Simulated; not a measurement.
# CaMoO4 (I4_1/a): the equilibrium volume

Aim: the volume at which the pressure of CaMoO4 (I4_1/a) vanishes.

Program: an electronic-structure code. Level of theory: DFT PBE, scalar-relativistic, plane waves, PAW. These are calculated values, not measurements.

3 further runs of the same task are left out: 3 set aside as unsound or not needed.

## (1) The structure to begin with

It takes space group I4_1/a (No. 88, tetragonal). Conventional cell: a = 5.230 Å, b = 5.230 Å, c = 11.378 Å, α = 90.00°, β = 90.00°, γ = 90.00°. Around Ca (site symmetry -4) lie 8 O at 2.44 to 2.47 Å. Around Mo (site symmetry -4) lie 4 O at 1.78 Å. O (site symmetry 1) is surrounded by 1 Mo at 1.78 Å and 2 Ca at 2.44 to 2.47 Å.

Structure file:

```
CELL_PARAMETERS angstrom
-2.61492 2.61492 5.68925
2.61492 -2.61492 5.68925
2.61492 2.61492 -5.68925
ATOMIC_POSITIONS crystal
Ca 0.50000 0.50000 0.00000
Ca 0.25000 0.75000 0.50000
Mo 0.00000 0.00000 0.00000
Mo 0.75000 0.25000 0.50000
O 0.15659 0.76447 0.09138
O 0.81521 0.40659 0.89212
O 0.51447 0.92309 0.10788
O 0.67309 0.06521 0.90862
O 0.07691 0.18479 0.59138
O 0.23553 0.32691 0.39212
O 0.59341 0.48553 0.40862
O 0.93479 0.84341 0.60788
```

## (2) The first run (PBE, 6×6×6 mesh)

input.yaml

```yaml
crystal:
  lattice:
    - [-2.6149216413, 2.6149216413, 5.6892469488]
    - [2.6149216413, -2.6149216413, 5.6892469488]
    - [2.6149216413, 2.6149216413, -5.6892469488]
  atoms:
    - { symbol: Ca, position: [0.5, 0.5, 0.0] }
    - { symbol: Ca, position: [0.25, 0.75, 0.5] }
    - { symbol: Mo, position: [0.0, 0.0, 0.0] }
    - { symbol: Mo, position: [0.75, 0.25, 0.5] }
    - { symbol: O, position: [0.15658977, 0.76446764, 0.09137535] }
    - { symbol: O, position: [0.81521442, 0.40658977, 0.89212213] }
    - { symbol: O, position: [0.51446764, 0.92309229, 0.10787787] }
    - { symbol: O, position: [0.67309229, 0.06521442, 0.90862465] }
    - { symbol: O, position: [0.07690771, 0.18478558, 0.59137535] }
    - { symbol: O, position: [0.23553236, 0.32690771, 0.39212213] }
    - { symbol: O, position: [0.59341023, 0.48553236, 0.40862465] }
    - { symbol: O, position: [0.93478558, 0.84341023, 0.60787787] }
basis:
  ecutwfc: 420
kpoints:
  mp_grid: { grid: [6, 6, 6] }
hamiltonian:
  xc: pbe
scf:
  occupations: { method: gaussian, width: 0.1 }
output:
  forces: true
  stress: true
  eigenvalues: true
```

Launch:

```console
$ dft run input.yaml --threads 8 --pin off --max-ram 14336MiB --backend cpu --events-out ev --progress --plain --runs-dir out
```

Standard output, shortened:

```text
Warning: RAYON_NUM_THREADS=8 ignored (pool sized by the plan → 8); use --threads N
[...]
Pseudopotentials: kind: paw
Pseudopotential: Ca, paw, valence charge 10, recommended cutoff 420 eV (normal), Ca.paw
Pseudopotential: Mo, paw, valence charge 14, recommended cutoff 420 eV (normal), Mo.paw
Pseudopotential: O, paw, valence charge 6, recommended cutoff 420 eV (normal), O.paw
Functional definition: PBE
[...]
Crystal: 12 atoms, lattice volume = 155.608 Å³
Basis set: ecut = 420 eV, 3043 PW (Γ), exchange–correlation on 96×96×96 points (8 copies of the dense FFT grid, shifted against one another)
Bands: 60, of which v1, the nominal top of the filled ones, is band 48 counted from 1 (47 counted from 0)
Symmetry: 8 space group operations
Space group: I41/a (ITA 88), of the structure as read, at distance tolerance 5.4e-5 Å
k-points: 36 of 216
[...]
SCF iter   1: F=—  HF=-18096.056009 eV  |F-HF|=—  |Δ(HF+E_count)|=         —  Δρ=1.24e-3  dr2=7.15e-4  ethr=1.77e-3  ⟨swp⟩=9.3  Hψ=9638  notcnv=0
[...]
SCF iter   6: F=-18096.058189 eV  HF=-18096.058189 eV  |F-HF|=4.14e-8  |Δ(HF+E_count)|=   8.94e-7  Δρ=5.10e-6  dr2=3.82e-8  ethr=1.04e-10  ⟨swp⟩=7.7  Hψ=7776  notcnv=0
[...]
SCF converged after 6 iterations
Free energy (F): -18096.058189 eV
[...]
E sigma→0 (E₀):  -18096.058189 eV
Fermi energy:    8.746435 eV
[...]
--- Forces (eV/Å), atoms counted from 1 ---
  atom   1  Ca    -0.00000000     0.00000000     0.00000000
  atom   2  Ca    -0.00000000     0.00000000     0.00000000
  atom   3  Mo     0.00000000     0.00000000     0.00000000
  atom   4  Mo     0.00000000    -0.00000000     0.00000000
  atom   5  O     -0.13692995     0.28183234    -0.15688627
  atom   6  O      0.28183234     0.13692995    -0.15688627
  atom   7  O     -0.28183234    -0.13692995    -0.15688627
  atom   8  O      0.13692995    -0.28183234    -0.15688627
[...]
--- Stress (GPa, compression-positive) ---
        4.381690       0.000000      -0.000000
       -0.000000       4.381690       0.000000
       -0.000000       0.000000       4.124861
  P = ⅓ Tr σ = 4.2961 GPa (42.961 kbar)
--- Band table (eV; the first three rows and the last of 36) ---
[...]
```

Run time: 3.5 s. Hardware: 8 threads of Arm Neoverse V1, shared host; peak memory 0.86 GiB.

This gives: volume 12.967 Å³/atom, pressure 4.30 GPa, gap on the mesh 3.45 eV.

(Continued in part 2 of 2.)
